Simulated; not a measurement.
MgS (Niningerite) under changes of volume

One of the cells (17.609 Å³/atom); the others are scaled copies at fixed shape and fractional positions:

```
S Mg
1.0
     0.00000    2.60165    2.60165
     2.60165    0.00000    2.60165
     2.60165    2.60165    0.00000
S Mg
1 1
Direct
  0.50000 0.50000 0.50000
  0.00000 0.00000 0.00000
```

```yaml
Program: an electronic-structure code
Functional: r2SCAN
Potentials_or_basis: all-electron LAPW, scalar-relativistic
Cutoff: 184 eV (chosen from the basis error)
Basis_error_allowed: 0.001 eV/atom
k_mesh: 9 × 9 × 9
Occupations: fermi-dirac, width 0.05 eV
Spin: no spin polarisation
```

```tsv
volume (Å³/atom)	energy over the lowest point (meV/atom)	pressure (GPa)	gap on the mesh (eV)
16.553	17.22	5.5	3.73
16.905	7.33	3.5	3.68
17.257	1.73	1.6	3.64
17.609	0.00	0.0	3.59
17.962	1.79	-1.6	3.55
18.314	6.75	-2.9	3.51
18.666	?	?	?
```

Q: What does the run at 18.666 Å³/atom give?

A: Energy over the lowest point 14.58 meV/atom; pressure -4.2 GPa; gap on the mesh 3.46 eV.

Worked out: A Birch-Murnaghan fit of order 3 (a polynomial in V^(-2/3)) to the other rows has its minimum at 17.60 Å³/atom with B0 = V·E''(V) = 80 GPa and B' = 4.0. It gives 14.58 meV/atom at 18.666 Å³/atom, against the run's 14.58, and -dE/dV = -4.2 GPa, against -4.2. A straight line through the other rows of the gap, of slope -2.18 eV per unit of ln V, extrapolates to 3.47 eV, against the run's 3.46.

Energies are extrapolated to zero smearing.

Caveats: an odd mesh through Γ misses points on the zone boundary, where band edges often lie.

Run times: 7 timed runs behind this (r2SCAN single point; inputs of 2 atoms) took 1.6 to 1.8 s of wall time each (median 1.7 s), on one thread of AMD EPYC 9B45 (Zen 5). Launch command: `dft run input.yaml --threads 1 --pin off --max-ram 3072MiB --backend cpu --events-out ev --progress --plain --runs-dir out`. The hosts were shared, so the times are rough. The program was a development build.
